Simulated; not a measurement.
Crystal: NaMoO2.

```
Mo Na O
1.0
     1.61678    0.93345    5.21932
    -1.61678    0.93345    5.21932
     0.00000   -1.86689    5.21932
Mo Na O
1 1 2
Direct
  0.00000 0.00000 0.00000
  0.50000 0.50000 0.50000
  0.73490 0.73490 0.73490
  0.26510 0.26510 0.26510
```

The cell comes from a database or a generator and needn't be the stable form of this composition.

Base run:

* Program: an electronic-structure code
* Functional: r2SCAN
* Potentials or basis: built-in PAW
* Cutoff: 500 eV (not typed: the program's choice for these potentials)
* k mesh: 10 × 10 × 10
* Occupations: fermi-dirac, width 0.05 eV
* Spin: no spin polarisation
* Hubbard terms: Mo d U = 4 eV

Its results: band gap on the k mesh none (metal or under the smearing width); pressure -5.4 GPa; largest force 0.236 eV/Å.

Problem. The run is repeated on the same cell with these changes: hubbard terms from Mo d U = 4 eV to Mo d U = 1 eV. What comes out?

Solution. Band gap on the k mesh none (metal or under the smearing width); pressure -10.1 GPa; largest force 0.734 eV/Å.

Caveats: an odd number of electrons without spin polarisation forces a metal; a magnetic or distorted state may lie lower; U without spin polarisation on a metal has little footing; the PAW data sets come from PBE, with cores solved anew for the run's functional, which leaves a small shift of forces and pressure.

Cost: of two timed runs behind this (r2SCAN+U band structure; inputs of 4 atoms), the shorter needed 20 s of wall time and the longer 21 s, on 2 threads of AMD EPYC 7R43 (Zen 3). Launch command: `dft run input.yaml --threads 2 --pin off --max-ram 5632MiB --backend cpu --events-out ev --progress --plain --runs-dir out`. The hosts were shared, and the program was a development build.
